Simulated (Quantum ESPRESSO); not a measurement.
# WN2 in Quantum ESPRESSO: convergence with k mesh

Crystal: WN2.

```
W N
1.0
     1.44500    0.83427    5.46667
    -1.44500    0.83427    5.46667
     0.00000   -1.66854    5.46667
W N
1 2
Direct
  0.00000 0.00000 0.00000
  0.82300 0.82300 0.82300
  0.17700 0.17700 0.17700
```

- Program: Quantum ESPRESSO 7.5
- Task: single point
- Functional: LDA
- Potentials or basis: JTH 2.0 LDA
- Cutoff: 544 eV
- Density cutoff: 3265 eV
- k mesh: 2 × 2 × 2
- Occupations: cold, width 0.136 eV
- Spin: no spin polarisation

These are the settings of the first run; the series varies k mesh, with any setting tied to it.

Hardware: 1 thread of Arm Neoverse V2, with other jobs on the host.

```csv
k mesh,"energy less the tightest run, at zero smearing (meV/atom)",largest force (eV/Å),SCF cycles,CPU time (s),peak memory (GiB)
2 × 2 × 2,-608.38,2.671,11,6.6,0.1
3 × 3 × 3,2.78,0.225,10,8.4,0.1
5 × 5 × 5,-12.12,0.533,11,22,0.1
7 × 7 × 7,12.89,0.435,12,49,0.11
8 × 8 × 8,-5.81,0.124,11,67,0.12
10 × 10 × 10,0.35,0.131,10,110,0.14
11 × 11 × 11,-7.01,0.081,10,140,0.15
13 × 13 × 13,-1.45,0.308,10,210,0.17
15 × 15 × 15,0.00,0.292,11,340,0.21
```

Not settled before the last step: the energy (to 1 meV/atom), the largest force (to 0.005 eV/Å). Meshes of other sizes hit other points, so gaps and Fermi surfaces needn't settle smoothly. The tightest run that finished is the yardstick and may itself not be fully converged.

Caveat, for the tightest run too: the cell as given lies far from equilibrium. Spin-orbit coupling is left out, which matters for the levels of W.
